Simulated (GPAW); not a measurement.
A run of GPAW 26.7.0:

run.py

```python
import numpy as np
from ase.dft.bandgap import bandgap
from ase.io import write
from ase.spacegroup import crystal
from gpaw import GPAW, PW
from gpaw.spinorbit import soc_eigenstates

# Sn 1a
# Sr 3c
# O 1b
atoms = crystal(['Sn', 'Sr', 'O'],
                basis=[[0.0, 0.0, 0.0],
                       [0.5, 0.5, 0.0],
                       [0.5, 0.5, 0.5]],
                spacegroup=221, setting=1,  # Pm-3m
                cellpar=[5.12, 5.12, 5.12, 90.0, 90.0, 90.0],
                primitive_cell=True)

calc = GPAW(mode=PW(800),
            xc={'name': 'optPBE-vdW', 'backend': 'libvdwxc'},
            kpts={'size': (4, 4, 4), 'gamma': True},
            occupations={'name': 'fermi-dirac', 'width': 0.05},
            nbands=41,
            convergence={'density': 1e-05, 'energy': 1e-05},
            maxiter=150,
            txt='gpaw.txt')
atoms.calc = calc
energy = atoms.get_potential_energy()
forces = atoms.get_forces()
calc.write('gs.gpw')
write('result.traj', atoms)
print(f'Energy: {energy:.6f} eV')
print('Forces (eV/A):')
print(forces.round(4))
print('Fermi level:', round(calc.get_fermi_level(), 4), 'eV')
print(f'Gap: {bandgap(calc)[0]:.4f} eV, direct: {bandgap(calc, direct=True)[0]:.4f} eV')

path = atoms.cell.bandpath('GXMGRX,MR', npoints=60, eps=1e-4)
bs_calc = calc.fixed_density(kpts=path, symmetry='off', nbands=66,
                             convergence={'bands': 'CBM+6.0', 'eigenstates': 1e-6}, txt='bands.txt')
bs = bs_calc.band_structure()
bs.write('bs.json')
print(f'Gap on the path: {bandgap(bs_calc)[0]:.4f} eV')

soc = soc_eigenstates(bs_calc, theta=0, phi=0)
np.savetxt('soc_bands.dat', soc.eigenvalues(), fmt='%.4f')
mesh = soc_eigenstates('gs.gpw', theta=0, phi=0)
np.savetxt('soc_mesh.dat', mesh.eigenvalues(), fmt='%.4f')
print('Fermi level with spin-orbit coupling:', round(mesh.fermi_level, 4), 'eV')
```

Potentials or basis: GPAW PAW data sets (gpaw-data 1.2.1), pw.

Command:

```sh
$ OMP_NUM_THREADS=1 python run.py
```

Hardware: 1 thread of AMD EPYC 9R14 (Zen 4), with other jobs on the host.

Problem. Estimate the wall time of this run.

Solution. It took 3.4 min on 1 thread of AMD EPYC 9R14 (Zen 4) (shared host), peak memory 1 GiB. Counts: scf iterations 18, plane waves 6931, bands 41, k points 10.
